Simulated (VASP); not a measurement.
# Sr2SnO4 (I4/mmm) in VASP: reference runs

Reference runs on Sr2SnO4: the cell as given and a disturbed copy.

All numbers are computed with VASP 6.6.1; they aren't measurements. Logs are shortened: lines on timing, memory, paths and dates and some standing lists are left out, and cuts for length are marked.

## (1) The crystal as given

It takes space group I4/mmm (No. 139, tetragonal). The conventional cell has a = 4.037 Å, b = 4.037 Å, c = 12.530 Å, α = 90.00°, β = 90.00°, γ = 90.00°. Around Sn (site symmetry 4/mmm) lie 6 O at 1.92 to 2.02 Å. Sr (site symmetry 4mm) is surrounded by 9 O at 2.51 to 2.86 Å. Around O (site symmetry mmm) lie 2 Sn at 2.02 Å. Around O (site symmetry 4mm) lie 1 Sn at 1.92 Å.

## (2) Single point, PBE

Input file INCAR:

```
ALGO     = Normal         # electronic algorithm
EDIFF    = 1E-7           # SCF threshold, eV
ENCUT    = 520            # plane-wave cutoff, eV
GGA      = PE             # functional
ISIF     = 2              # what is computed and relaxed
ISMEAR   = -1             # smearing method
LASPH    = True           # aspherical terms in the spheres
LCHARG   = False          # write CHGCAR
LREAL    = False          # projectors in reciprocal space
LWAVE    = False          # write WAVECAR
NBANDS   = 38             # bands
NELM     = 60             # most SCF steps
PREC     = Accurate       # precision mode
SIGMA    = 0.05           # smearing width, eV
```

Input file KPOINTS:

```
k-points
0
Gamma
  9 9 9
```

Input file POSCAR:

```
Sr2SnO4
1.0
   -2.0185000000      2.0185000000      6.2650000000
    2.0185000000     -2.0185000000      6.2650000000
    2.0185000000      2.0185000000     -6.2650000000
Sn Sr O
1 2 4
Direct
    0.0000000000      0.0000000000      0.0000000000
    0.6470000000      0.6470000000      0.0000000000
    0.3530000000      0.3530000000      0.0000000000
    0.5000000000      0.0000000000      0.5000000000
    0.0000000000      0.5000000000      0.5000000000
    0.8470000000      0.8470000000      0.0000000000
    0.1530000000      0.1530000000      0.0000000000
```

Potentials or basis: VASP PAW PBE potentials, release 64 (Sn_d, Sr_sv, O).

Run with:

```sh
$ cat potpaw_PBE.64/Sn_d/POTCAR potpaw_PBE.64/Sr_sv/POTCAR potpaw_PBE.64/O/POTCAR > POTCAR
$ mpirun -np 1 vasp_std > vasp.out
```

OUTCAR:

```text
EDIFF = 1E-7
   ENCUT = 520
   GGA = PE
   ISIF = 2
   ISMEAR = -1
   LASPH = True
   LREAL = False
   NELM = 60
   PREC = Accurate

 ion  position               nearest neighbor table
   1  0.000  0.000  0.000-   6 1.92   7 1.92   4 2.02   5 2.02   5 2.02   4 2.02   2 3.40   3 3.40
                             2 3.40   3 3.40   2 3.40   3 3.40   2 3.40   3 3.40   2 4.42   3 4.42
   2  0.647  0.647  0.000-   6 2.51   4 2.73   5 2.73   5 2.73   4 2.73   7 2.86   7 2.86   7 2.86
                             7 2.86   1 3.40   1 3.40   1 3.40   1 3.40   3 3.68   3 3.85   3 3.85
   3  0.353  0.353  0.000-   7 2.51   4 2.73   5 2.73   4 2.73   5 2.73   6 2.86   6 2.86   6 2.86
                             6 2.86   1 3.40   1 3.40   1 3.40   1 3.40   2 3.68   2 3.85   2 3.85
   4  0.500  0.000  0.500-   1 2.02   1 2.02   3 2.73   2 2.73   3 2.73   2 2.73
   5  0.000  0.500  0.500-   1 2.02   1 2.02   2 2.73   3 2.73   3 2.73   2 2.73
   6  0.847  0.847  0.000-   1 1.92   2 2.51   3 2.86   3 2.86   3 2.86   3 2.86
   7  0.153  0.153  0.000-   1 1.92   3 2.51   2 2.86   2 2.86   2 2.86   2 2.86

  LATTYP: Found a body centered tetragonal cell.
 ALAT       =     4.0370000000
 C/A-ratio  =     3.1037899430

  Lattice vectors:

 A1 = (  -2.0185000000,   2.0185000000,   6.2650000000)
 A2 = (   2.0185000000,  -2.0185000000,   6.2650000000)
 A3 = (   2.0185000000,   2.0185000000,  -6.2650000000)

Analysis of symmetry for initial positions (statically):
=====================================================================
 Subroutine PRICEL returns:
 Original cell was already a primitive cell.

 Routine SETGRP: Setting up the symmetry group for a
 body centered tetragonal supercell.

 Subroutine GETGRP returns: Found 16 space group operations
 (whereof 16 operations were pure point group operations)
 out of a pool of 16 trial point group operations.

The static configuration has the point symmetry D_4h.

Analysis of symmetry for dynamics (positions and initial velocities):
=====================================================================
 Subroutine PRICEL returns:
 Original cell was already a primitive cell.

 Routine SETGRP: Setting up the symmetry group for a
 body centered tetragonal supercell.

 Subroutine GETGRP returns: Found 16 space group operations
 (whereof 16 operations were pure point group operations)
 out of a pool of 16 trial point group operations.

The dynamic configuration has the point symmetry D_4h.

 Subroutine INISYM returns: Found 16 space group operations
 (whereof 16 operations are pure point group operations),
 and found     1 'primitive' translations

[... 110 lines left out ...]
   ISIF   =      2    stress and relaxation
   ISYM   =      2    0-nonsym 1-usesym 2-fastsym
   POTIM  = 0.5000    time-step for ionic-motion
   TEBEG  =    0.0;   TEEND  =   0.0 temperature during run
   PSTRESS=    0.0 pullay stress
   NELECT =      58.0000    total number of electrons
   NUPDOWN=      -1.0000    fix difference up-down
   EMIN   =  10.00;   EMAX   =-10.00  energy-range for DOS
   EFERMI =   0.00;   METHOD = LEGACY
   ISMEAR =    -1;   SIGMA  =   0.05  broadening in eV -4-tet -1-fermi 0-gaus
   EFERMI_NEDOS =   21; number of points for ismear=-14 and -15
   IALGO  =     38    algorithm
   IMIX   =      4    mixing-type and parameters
     AMIX     =   0.40;   BMIX     =  1.00
     AMIX_MAG =   1.60;   BMIX_MAG =  1.00
  volume/ion in A,a.u.               =      14.59        98.43
  Fermi-wavevector in a.u.,A,eV,Ry     =   1.355828  2.562144 25.011180  1.838270
  Thomas-Fermi vector in A             =   2.482883
   LORBIT       =      0    0 simple, 1 ext, 2 COOP (PROOUT), +10 PAW based schemes
   GGA     = PE    functional components
   LHFCALC =     F    Hartree Fock is set to
   AEXX    =    0.0000 exact exchange contribution
   IVDW    =     0    specifies the selected vdW correction
   LEPSILON=     F    determine dielectric tensor
   LRPA    =     F    only Hartree local field effects (RPA)
 non-spin polarized calculation
  energy-cutoff  :      520.00
  volume of cell :      102.10
 maximum number of plane-waves:      2779
 NGX is ok and might be reduce to    54
   NGX = 25   NGY = 25   NGZ = 25

 number of electron      58.0000000 magnetization

 Free energy of the ion-electron system (eV)
  ---------------------------------------------------
  ext. energy  EPLUGINS =         0.00000000
  ---------------------------------------------------
  free energy    TOTEN  =       -42.88215673 eV

  energy without entropy =      -42.88215673  energy(sigma->0) =      -42.88215673

 E-fermi :   4.6828     XC(G=0): -10.5022

 val. band max:        3.5565691660   @ k =   0.4444   0.4444   0.0000
 cond. band min:       6.9278113208   @ k =   0.0000   0.0000   0.0000
 fundamental gap:      3.3712421547
 Fermi energy:         4.6828178727

 k-point     1 :       0.0000    0.0000    0.0000
  band No.  band energies     occupation
      1     -29.4104      2.00000
      2     -29.3465      2.00000
      3     -16.6441      2.00000
      4     -16.6232      2.00000
      5     -15.4928      2.00000
      6     -15.4275      2.00000
[... 973 lines left out ...]
     37      12.6374      0.00000
     38      12.8270      0.00000

 [... further k-points ...]

------------------------ aborting loop because EDIFF is reached ----------------------------------------

  FORCE on cell =-STRESS in cart. coord.  units (eV):
  Direction    XX          YY          ZZ          XY          YZ          ZX
  --------------------------------------------------------------------------------------
  -------------------------------------------------------------------------------------
  Total        5.2237439      5.2237439     11.9852057      0.0000000      0.0000000      0.0000000
  in kB       81.9698024     81.9698024    188.0691240      0.0000000      0.0000000      0.0000000
  external PRESSURE =     117.3362430 kB  Pullay stress =       0.0000000 kB

 VOLUME and BASIS-vectors are now :
 -----------------------------------------------------------------------------
  energy-cutoff  :      520.00
  volume of cell :      102.10
      direct lattice vectors                 reciprocal lattice vectors
    -2.018500000  2.018500000  6.265000000     0.000000000  0.247708695  0.079808460
     2.018500000 -2.018500000  6.265000000     0.247708695  0.000000000  0.079808460
     2.018500000  2.018500000 -6.265000000     0.247708695  0.247708695  0.000000000

 POSITION                                       TOTAL-FORCE (eV/Angst)
 -----------------------------------------------------------------------------------
      0.00000      0.00000      0.00000        -0.000000     -0.000000      0.000000
      0.00000      0.00000      8.10691        -0.000000     -0.000000     -0.244464
      0.00000      0.00000      4.42309        -0.000000     -0.000000      0.244464
      0.00000      2.01850      0.00000        -0.000000     -0.000000      0.000000
      2.01850      0.00000      0.00000        -0.000000     -0.000000     -0.000000
      0.00000      0.00000     10.61291         0.000000      0.000000     -3.858877
      0.00000      0.00000      1.91709         0.000000      0.000000      3.858877
 -----------------------------------------------------------------------------------
    total drift:                               -0.000000      0.000000     -0.000000

  FREE ENERGIE OF THE ION-ELECTRON SYSTEM (eV)
  ---------------------------------------------------
  free  energy   TOTEN  =       -42.8821567283 eV

  energy  without entropy=      -42.8821567282  energy(sigma->0) =      -42.88215673
```

OSZICAR:

```text
N       E                     dE             d eps       ncg     rms          rms(c)
DAV:   1     0.644719912431E+03    0.64472E+03   -0.28609E+04  5994   0.184E+03
DAV:   2     0.339448913889E+02   -0.61078E+03   -0.57848E+03  6484   0.527E+02
DAV:   3    -0.449256028822E+02   -0.78870E+02   -0.77799E+02  6718   0.168E+02
DAV:   4    -0.498630620640E+02   -0.49375E+01   -0.49196E+01  8952   0.387E+01
DAV:   5    -0.500306423539E+02   -0.16758E+00   -0.16746E+00  8588   0.599E+00    0.225E+01
DAV:   6    -0.428165954610E+02    0.72140E+01   -0.34063E+01  8580   0.497E+01    0.201E+01
DAV:   7    -0.429285500085E+02   -0.11195E+00   -0.29759E+00  7260   0.826E+00    0.123E+01
DAV:   8    -0.429067095384E+02    0.21840E-01   -0.64211E-01  7842   0.581E+00    0.152E+00
DAV:   9    -0.428782725069E+02    0.28437E-01   -0.13817E-01  9128   0.306E+00    0.356E-01
DAV:  10    -0.428812143462E+02   -0.29418E-02   -0.21008E-02  8552   0.877E-01    0.209E-01
DAV:  11    -0.428821101340E+02   -0.89579E-03   -0.32847E-03  7160   0.357E-01    0.677E-02
DAV:  12    -0.428821302367E+02   -0.20103E-04   -0.46039E-04  7940   0.164E-01    0.281E-02
DAV:  13    -0.428821503773E+02   -0.20141E-04   -0.13969E-04  7544   0.685E-02    0.185E-02
DAV:  14    -0.428821563359E+02   -0.59586E-05   -0.37508E-05  7784   0.478E-02    0.705E-03
DAV:  15    -0.428821569844E+02   -0.64845E-06   -0.37480E-06  7346   0.117E-02    0.244E-03
DAV:  16    -0.428821568250E+02    0.15939E-06   -0.91700E-07  6502   0.513E-03    0.132E-03
DAV:  17    -0.428821567283E+02    0.96729E-07   -0.10280E-07  5866   0.244E-03
   1 F= -.42882157E+02 E0= -.42882157E+02  d E =-.204675E-10
```

It took 24 min on 1 thread of AMD EPYC 7R43 (Zen 3), shared host; peak memory 0.54 GiB.

What came out:

```yaml
Free_energy: -42.8822 eV
Pressure: 11.7 GPa
Largest_force: 3.859 eV/Å
Band_gap_on_the_k_mesh: 3.37 eV, indirect (least direct gap 3.94 eV)
```

Forces on the atoms (eV/Å):
```
Sn   0.000  0.000  0.000
Sr   0.000  0.000 -0.244
Sr   0.000  0.000  0.244
O    0.000  0.000  0.000
O    0.000  0.000  0.000
O    0.000  0.000 -3.859
O    0.000  0.000  3.859
```

Stress tensor (GPa, compression positive):
```
 8.20  0.00  0.00
 0.00  8.20  0.00
 0.00  0.00 18.81
```

Levels at points of the mesh, in eV from the valence-band top:
```tsv
k point	band 26	band 27	band 28	band 29	band 30	band 31	band 32	band 33
(0.00, 0.00, 0.00)	-0.93	-0.93	-0.57	-0.57	3.37	5.11	5.20	5.98
```

Caveat: spin-orbit coupling is left out, which moves the levels of the heavy elements; an odd mesh through Γ misses points on the zone boundary, where band edges often lie; forces of over 1 eV/Å show positions far from the minimum, so gaps and moduli don't describe the material at rest.

[end of part 1 of 2]
